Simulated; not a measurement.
# Which form of Bi₄Se₃ under pressure?

These are results of an electronic-structure code, DFT PBE, scalar-relativistic, plane waves, PAW, not measurements. Settings: cutoff 420 eV, Γ-centred meshes spaced at most about 0.3 Å⁻¹, and about 0.25 Å⁻¹ or finer for metals (2π included), Gaussian smearing. No spin polarisation.

Temperature and zero-point effects are left out. All cells are relaxed at this level.

| form | space group | conventional cell | V (Å³/atom) | E over A (meV/atom) |
| --- | --- | --- | --- | --- |
| A | R-3m (No. 166) | a = 4.314 Å, c = 41.516 Å | 31.87 | 0 |
| B | Im-3m (No. 229) | a = 7.345 Å | 28.31 | 302 |

Task: Estimate the pressure at which B overtakes A in enthalpy, neglecting compression.

Result: With H = E + PV and fixed volumes, the enthalpies cross at P = ΔE/(V_A − V) for a denser form of volume V). For B: 0.302 eV / 3.56 Å³ = 0.0848 eV/Å³ = 14 GPa. (1 eV/Å³ = 160.2 GPa.) The more open form is usually the softer one, so ΔV shrinks under load and the true crossing tends to lie higher; dense phases that weren't computed may step in before it.

Origin: A, reached from a cell as deposited in COD, among other starts; B, invented. Spin–orbit coupling, which can matter for Bi, is left out.
